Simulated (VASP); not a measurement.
# Ge in VASP: one cell, several levels of theory

Aim: gap, levels, forces and stress of Ge in the diamond structure, under -1.5 % equal strain in all directions at fixed geometry. Runs: PBE, r2SCAN.

The runs shown are made with VASP 6.6.1. PAW datasets, plane waves. Calculated at 0 K for a non-magnetic cell.

**What is known from experiment.**

The values are for bulk germanium in the cubic diamond structure (Fd-3m); all but the Raman line are taken from reference works and serve as general guides rather than fine tests. The room-temperature lattice constant is 0.5658 nm [5] and the density at 298 K is 5.3234 g/cm³ [6]; the two agree to within 0.1%. At room temperature the linear thermal expansion coefficient is 5.8 × 10⁻⁶ /K and the specific heat is 0.31 J/(g K) [7]. The room-temperature elastic constants are C11 = 1.289, C12 = 0.483 and C44 = 0.671, in units of 10¹² dyn/cm² [3]. Coherent inelastic neutron scattering at room temperature puts the zone-centre optical phonon at 9.02 ± 0.02 THz [1]. Micro-Raman scattering with 488 nm excitation gives 301 cm⁻¹ for the same mode in a bulk reference sample [8], which agrees within the neutron uncertainty. At X the neutron frequencies are 2.38 ± 0.02 THz (TA), 7.14 ± 0.02 THz (the degenerate LA/LO mode) and 8.17 ± 0.03 THz (TO) [1]. At L they are 1.87 ± 0.02 THz (TA), 6.63 ± 0.04 THz (LA), 7.27 ± 0.02 THz (the optical mode of L1 symmetry) and 8.55 ± 0.03 THz (TO) [1].

The fundamental gap is indirect, from Γ8 to L6, and magnetotransmission at 1.5 K gives 0.744 ± 0.001 eV [4]. The 1S indirect exciton, measured at 2.1 and 5.1 K, lies at 0.74046 ± 0.00003 eV [4], lower by the exciton binding energy of roughly 4 meV, so it is not itself the band gap. The direct gap at Γ, from magnetoabsorption, is 0.898 ± 0.001 eV at 1.5 K and 0.805 ± 0.001 eV at 293 K [4], a fall of 0.093 eV on warming. Electroreflectance at 10 K gives a valence-band spin-orbit splitting of 0.297 eV [4]. A static calculation without spin-orbit coupling misses the rise of the valence-band top by a third of this splitting, about 0.1 eV, as well as the zero-point lowering of the gaps, and both omissions make its gaps larger. The pressure coefficients are 5 × 10⁻⁶ eV cm²/kgf for the indirect gap and 12 × 10⁻⁶ eV cm²/kgf for the direct gap [9], or about 0.05 and 0.12 eV/GPa. The static dielectric constant at room temperature is 16.0 [7].

Cyclotron and magnetophonon resonance over 30–100 K give electron masses at the L minimum of 0.0807 ± 0.0008 m0 (transverse) and 1.57 ± 0.03 m0 (longitudinal) [2]. At 30 K the electron mass at Γ is 0.0380 ± 0.0005 m0 from piezomagnetoreflectance, and the split-off hole mass is 0.095 ± 0.007 m0 from piezomagnetoabsorption [2]. Cyclotron resonance at 4 K, with the field along [100], [110] and [111] in turn, gives heavy-hole masses of 0.284 ± 0.001, 0.352 ± 0.004 and 0.376 ± 0.001 m0, and light-hole masses of 0.0438 ± 0.0003, 0.0430 ± 0.0003 and 0.0426 ± 0.0002 m0 [2]. These hole masses describe orbits around the field direction, not the band curvature along it.

Sources

[1] a printed reference work, on heat capacities and phonon frequencies of group IV semiconductors
[2] a printed reference work, on effective masses and transport in group IV semiconductors
[3] a printed reference work, on silicon and semiconductor properties for mechanical sensors
[4] a printed reference work, on band gaps and excitons of Group IV semiconductors
[5] a printed reference work, on introduction to compound semiconductors and their properties
[6] a printed reference work, on unit conversions and silicon and germanium properties
[7] a printed reference work, on semiconductor property tables for germanium, silicon, gallium arsenide
[8] "Defect-free high Sn-content GeSn on insulator grown by rapid melting growth" (2016, doi:10.1038/srep38386)
[9] a printed reference work, on pressure dependence of semiconductor energy gaps

This is context; the session makes no direct comparison.

### Step 1. The system as given

The cell comes from an earlier relaxation with r2SCAN in another program.

It is cubic, Fd-3m (No. 227); a = 5.589 Å in the conventional setting, 21.82 Å³ an atom. Near Ge stand 4 Ge at 2.42 Å.

The structure in full:

```
CELL_PARAMETERS angstrom
0.00000 2.79432 2.79432
2.79432 0.00000 2.79432
2.79432 2.79432 0.00000
ATOMIC_POSITIONS crystal
Ge 0.00000 0.00000 0.00000
Ge 0.25000 0.25000 0.25000
```

### Step 2. PBE at this geometry

INCAR reads:

```
ENCUT = 520.000000
SIGMA = 0.020000
EDIFF = 1.00e-07
GGA = PE
PREC = Accurate
IBRION = -1
ISIF = 2
ISMEAR = -1
NBANDS = 21
NELM = 120
NSW = 0
LASPH = .TRUE.
LCHARG = .TRUE.
LELF = .TRUE.
LWAVE = .FALSE.
LREAL = .FALSE.
```

KPOINTS reads:

```
KPOINTS created by Atomic Simulation Environment
0
Gamma
8 8 8
0 0 0
```

KPOINTS_OPT reads:

```
special points
7
Reciprocal
0.0000000000 0.0000000000 0.0000000000 1
0.5000000000 0.0000000000 0.5000000000 1
0.6250000000 0.2500000000 0.6250000000 1
0.3750000000 0.3750000000 0.7500000000 1
0.5000000000 0.5000000000 0.5000000000 1
0.5000000000 0.2500000000 0.7500000000 1
0.0000000000 0.0000000000 0.5000000000 1
```

POSCAR reads:

```
Ge
 1.0000000000000000
     0.0000000000000000    2.7943204094000000    2.7943204094000000
     2.7943204094000000    0.0000000000000000    2.7943204094000000
     2.7943204094000000    2.7943204094000000    0.0000000000000000
 Ge
   2
Cartesian
  0.0000000000000000  0.0000000000000000  0.0000000000000000
  1.3971602047000000  1.3971602047000000  1.3971602047000000
```

The run uses the recommended PBE PAW datasets (28 valence electrons a neutral cell).

The run is started by

```
$ mpirun -np 1 vasp_std
```

Printed to the terminal (iteration lines stand in OSZICAR):

```text
POSCAR found type information on POSCAR Ge
 POSCAR found :  1 types and       2 ions
 LDA part: xc-table for (Slater+PW92), standard interpolation
 POSCAR, INCAR and KPOINTS ok, starting setup
 FFT: planning ... GRIDC
 FFT: planning ... GRID_SOFT
 FFT: planning ... GRID
 WAVECAR not read
 entering main loop
 Start KPOINTS_OPT (optional k-point list driver)
k-point batch [1-7\7]
```

OSZICAR:

```text
N       E                     dE             d eps       ncg     rms          rms(c)
DAV:   1     0.188252224704E+03    0.18825E+03   -0.14413E+04  1354   0.366E+03
DAV:   2     0.179357821855E+02   -0.17032E+03   -0.16447E+03  1228   0.624E+02
DAV:   3    -0.819113020479E+01   -0.26127E+02   -0.25836E+02  1378   0.142E+02
DAV:   4    -0.903394014628E+01   -0.84281E+00   -0.84223E+00  1413   0.297E+01
DAV:   5    -0.904771624954E+01   -0.13776E-01   -0.13776E-01  1358   0.418E+00    0.337E+00
DAV:   6    -0.898033268558E+01    0.67384E-01   -0.23349E-02  1406   0.139E+00    0.200E+00
DAV:   7    -0.894551970401E+01    0.34813E-01   -0.53491E-02  1385   0.198E+00    0.151E-01
DAV:   8    -0.894729220166E+01   -0.17725E-02   -0.59753E-03  1353   0.881E-01    0.442E-02
DAV:   9    -0.894742922232E+01   -0.13702E-03   -0.20400E-04  1397   0.186E-01    0.154E-02
DAV:  10    -0.894744095693E+01   -0.11735E-04   -0.28691E-05  1406   0.669E-02    0.650E-03
DAV:  11    -0.894744241233E+01   -0.14554E-05   -0.49300E-06  1400   0.340E-02    0.163E-03
DAV:  12    -0.894744252346E+01   -0.11113E-06   -0.16381E-07  1118   0.453E-03    0.530E-04
DAV:  13    -0.894744251569E+01    0.77689E-08   -0.13934E-08   799   0.155E-03
   1 F= -.89474425E+01 E0= -.89474412E+01  d E =-.256421E-05
       N       E                     dE             ncg
DAV:   1     0.853283381380E+02   -0.77371E+04      325
DAV:   2    -0.112815199715E+04   -0.12135E+04      294
DAV:   3    -0.131054187569E+04   -0.18239E+03      324
DAV:   4    -0.131632030833E+04   -0.57784E+01      354
DAV:   5    -0.131641089646E+04   -0.90588E-01      319
DAV:   6    -0.131641334843E+04   -0.24520E-02      359
DAV:   7    -0.131641345125E+04   -0.10282E-03      329
DAV:   8    -0.131641345648E+04   -0.52285E-05      359
DAV:   9    -0.131641345678E+04   -0.29914E-06      324
DAV:  10    -0.131641345679E+04   -0.12989E-07      242
```

The lines after F= are the extra pass for the points of KPOINTS_OPT, at fixed density; their E is not a total energy.

From OUTCAR:

```text
k-points           NKPTS =     29   k-points in BZ     NKDIM =     29   number of bands    NBANDS=     21

   NELECT =      28.0000    total number of electrons

   dimension x,y,z NGX =    30 NGY =   30 NGZ =   30
   dimension x,y,z NGXF=    60 NGYF=   60 NGZF=   60

  energy-cutoff  :      520.00
  volume of cell :       43.64
      direct lattice vectors                 reciprocal lattice vectors
     0.000000000  2.794320409  2.794320409    -0.178934384  0.178934384  0.178934384
     2.794320409  0.000000000  2.794320409     0.178934384 -0.178934384  0.178934384
     2.794320409  2.794320409  0.000000000     0.178934384  0.178934384 -0.178934384

 k-points in reciprocal lattice and weights: KPOINTS created by Atomic Simulation Env
   0.00000000  0.00000000  0.00000000       0.002
   0.12500000  0.00000000  0.00000000       0.016
   0.25000000  0.00000000  0.00000000       0.016
   0.37500000  0.00000000  0.00000000       0.016
   0.50000000  0.00000000  0.00000000       0.008
   0.12500000  0.12500000  0.00000000       0.012
   0.25000000  0.12500000  0.00000000       0.047
   0.37500000  0.12500000  0.00000000       0.047
[... 21 more k-points ...]

 E-fermi :   5.5089

 k-point     1 :       0.0000    0.0000    0.0000
  band No.  band energies     occupation
      1     -19.5100      2.00000
      2     -19.5100      2.00000
      3     -19.5100      2.00000
      4     -19.4709      2.00000
      5     -19.4709      2.00000
      6     -19.2395      2.00000
      7     -19.2395      2.00000
      8     -19.2395      2.00000
      9     -19.2223      2.00000
     10     -19.2223      2.00000
     11      -7.6983      2.00000
     12       5.3619      1.99872
     13       5.3619      1.99872
     14       5.3619      1.99872
     15       5.7391      0.00002
     16       7.9299      0.00000
     17       7.9299      0.00000
     18       7.9299      0.00000
     19      11.8759      0.00000
     20      14.9428      0.00000
     21      14.9428      0.00000

 k-point     2 :       0.1250    0.0000    0.0000
  band No.  band energies     occupation
      1     -19.5190      2.00000
      2     -19.5190      2.00000
      3     -19.5072      2.00000
      4     -19.4582      2.00000
      5     -19.4582      2.00000
      6     -19.2518      2.00000
      7     -19.2518      2.00000
      8     -19.2428      2.00000
      9     -19.2120      2.00000
     10     -19.2120      2.00000
     11      -7.5012      2.00000
     12       3.0506      2.00000
     13       5.0094      2.00000
     14       5.0094      2.00000
     15       6.5753      0.00000
     16       8.3986      0.00000
     17       8.3986      0.00000
     18       8.9764      0.00000
     19      12.8314      0.00000
     20      14.0006      0.00000
     21      14.0006      0.00000

 k-point     3 :       0.2500    0.0000    0.0000
  band No.  band energies     occupation
      1     -19.5300      2.00000
      2     -19.5300      2.00000
      3     -19.5006      2.00000
      4     -19.4392      2.00000
      5     -19.4392      2.00000
      6     -19.2664      2.00000
      7     -19.2664      2.00000
      8     -19.2507      2.00000
      9     -19.2012      2.00000
     10     -19.2012      2.00000
     11      -6.9283      2.00000
     12       0.5924      2.00000
     13       4.4393      2.00000
     14       4.4393      2.00000
     15       6.1632      0.00000
     16       9.0436      0.00000
     17       9.0436      0.00000
     18      11.2179      0.00000
     19      13.4522      0.00000
     20      13.7521      0.00000
     21      13.7521      0.00000

 k-point     4 :       0.3750    0.0000    0.0000
  band No.  band energies     occupation
      1     -19.5354      2.00000
      2     -19.5354      2.00000
      3     -19.4938      2.00000
      4     -19.4278      2.00000
      5     -19.4278      2.00000
      6     -19.2739      2.00000
      7     -19.2739      2.00000
      8     -19.2588      2.00000
      9     -19.1955      2.00000
     10     -19.1955      2.00000
     11      -6.0845      2.00000
     12      -1.4405      2.00000
     13       4.0377      2.00000
     14       4.0377      2.00000
     15       5.7927      0.00000
     16       9.1727      0.00000
     17       9.1727      0.00000
     18      12.6688      0.00000
     19      13.9256      0.00000
     20      14.9881      0.00000
     21      14.9881      0.00000

 k-point     5 :       0.5000    0.0000    0.0000
  band No.  band energies     occupation
      1     -19.5366      2.00000
      2     -19.5366      2.00000
      3     -19.4910      2.00000
      4     -19.4248      2.00000
      5     -19.4248      2.00000
      6     -19.2754      2.00000
      7     -19.2754      2.00000
      8     -19.2622      2.00000
      9     -19.1940      2.00000
     10     -19.1940      2.00000
     11      -5.5160      2.00000
     12      -2.4128      2.00000
     13       3.8982      2.00000
     14       3.8982      2.00000
     15       5.6618      0.00096
     16       9.1271      0.00000
     17       9.1271      0.00000
     18      12.5091      0.00000
     19      16.1751      0.00000
     20      16.7813      0.00000
     21      16.7815      0.00000

 k-point     6 :       0.1250    0.1250    0.0000
  band No.  band energies     occupation
      1     -19.5187      2.00000
      2     -19.5161      2.00000
      3     -19.5161      2.00000
      4     -19.4609      2.00000
      5     -19.4445      2.00000
      6     -19.2768      2.00000
      7     -19.2313      2.00000
      8     -19.2299      2.00000
      9     -19.2299      2.00000
     10     -19.2066      2.00000
     11      -7.4345      2.00000
     12       3.0625      2.00000
     13       4.4418      2.00000
     14       4.4418      2.00000
     15       7.2609      0.00000
     16       7.8502      0.00000
     17       9.1817      0.00000
     18       9.1817      0.00000
     19      12.7769      0.00000
     20      13.1331      0.00000
     21      15.2137      0.00000

[... the tables of k-points 7 to 29 left out ...]

  Total        1.7858763      1.7858763      1.7858763      0.0000000     -0.0000000     -0.0000000
  in kB       65.5697237     65.5697237     65.5697237      0.0000000     -0.0000000     -0.0000000
  external PRESSURE =      65.5697237 kB  Pullay stress =       0.0000000 kB

 POSITION                                       TOTAL-FORCE (eV/Angst)
 -----------------------------------------------------------------------------------
      0.00000      0.00000      0.00000        -0.000000     -0.000000     -0.000000
      1.39716      1.39716      1.39716         0.000000      0.000000      0.000000
 -----------------------------------------------------------------------------------
    total drift:                                0.000000      0.000000      0.000000

  FREE ENERGIE OF THE ION-ELECTRON SYSTEM (eV)
  ---------------------------------------------------
  free  energy   TOTEN  =        -8.9474425157 eV

  energy  without entropy=       -8.9474399515  energy(sigma->0) =       -8.94744123
```

Wall time 32 s (1 MPI rank of Intel Xeon Platinum 8488C, shared host); peak memory 0.19 GiB.

The levels at the points of KPOINTS_OPT are read from vasprun.xml.

Near the gap, in eV above the top of the last filled band v; c is the band after it:

```csv
point,v−1,v,c,c+1
Γ,0.00,0.00,0.38,2.57
X,-3.21,-3.21,0.70,0.70
U,-4.53,-2.75,1.14,4.16
K,-4.53,-2.75,1.14,4.16
L,-1.46,-1.46,0.30,3.77
W,-4.08,-4.08,4.48,4.48
```

The PBE gap is 0.30 eV and indirect (Γ to L), with 0.38 eV as the least direct one. The pressure is 6.56 GPa; the forces vanish within 0.01 eV/Å.

Axes a, b and c in the maps are those of this run's conventional cell (a, b, c = 5.589, 5.589, 5.589 Å).

Density in a lattice plane of the grid's cell (edges 5.59 and 5.59 Å, at 0.000 of the third edge), which holds Ge.

Ten even steps from ' ' (0.02 e/Å³) to '@' (18.84 e/Å³):
```
##++::                                      ::++
::::..                                      ..::
                                                
                                                
                                                
                                                
                                                
                    ..::::::..                  
                    ::++##++::                  
                  ..==##@@##==..                
                    ::++##++::                  
                    ..::::::..                  
                                                
                                                
                                                
                                                
                                                
::::..                                      ..::
##++::                                      ::++
@@##==..                                  ..==##
```
Columns run along the first of these edges and rows up along the second, over one cell in 24 and 20 even steps from the bottom left corner. Atoms in the plane (fractional): Ge at (0.00, 0.00), Ge at (0.50, 0.50).

ELF in the same plane.

Ten even steps from '0' (0.01) to '9' (0.58):
```
224788742000000024788742
457899742100000124799875
788999753211111235799988
788998755443334455789988
667776667776667776667776
334455789988788998755443
111235799988788999753211
000124799875457899742100
000024788742224788742000
000013677632523677631000
000024788742224788742000
000124799875457899742100
111235799988788999753211
334455789988788998755443
667776667776667776667776
788998755443334455789988
788999753211111235799988
457899742100000124799875
224788742000000024788742
523677631000000013677632
```
Columns run along the first of these edges and rows up along the second, over one cell in 24 and 20 even steps from the bottom left corner. Atoms in the plane (fractional): Ge at (0.00, 0.00), Ge at (0.50, 0.50).

Both are smooth fields of the valence electrons: close to the nuclei they are not physical.

The highest ELF values outside the cores: 0.75 on the Ge–Ge line, 1.2 Å from Ge.

(Part 1 of 2 ends here.)
